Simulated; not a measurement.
Runs of the program on NiPt. Symmetry: R-3m, No. 166, trigonal system. Conventional cell: a = 2.707 Å, b = 2.707 Å, c = 12.689 Å, α = 90.00°, β = 90.00°, γ = 120.00°. Around Pt (site symmetry -3m) lie 6 Ni at 2.63 Å and 6 Pt at 2.71 Å. Ni (site symmetry -3m) is surrounded by 6 Pt at 2.63 Å and 6 Ni at 2.71 Å. The cell comes from a database or a generator and needn't be the stable form of this composition.

| cell | pressure (GPa) | moment (μB) |
| --- | --- | --- |
| relaxed to 10 GPa | 10.0 | 0.99 |
| relaxed to 30 GPa | 30.0 | 0.91 |
| relaxed | 0.0 | (a) |
| relaxed to 5 GPa | 5.0 | 1.01 |
| relaxed to 20 GPa | 20.0 | (b) |

Alike in all rows: task relaxation of cell and atoms; level PBEsol; potentials or basis all-electron LAPW, scalar-relativistic; spin collinear, ferromagnetic start; k mesh 11 × 11 × 11; smearing fermi-dirac 0.05 eV; basis error allowed 0.001 eV/atom.

Q: Estimate the missing entries.

A: (a) 1.02; (b) 0.96.

Cost: 5 timed runs behind this (PBEsol cell relaxation; inputs of 2 atoms) took 9.9 to 10 min of wall time each (median 10 min), on 2 threads of Intel Xeon at 2.5 GHz (Skylake/Cascade Lake). The hosts were shared, and the program was a development build.
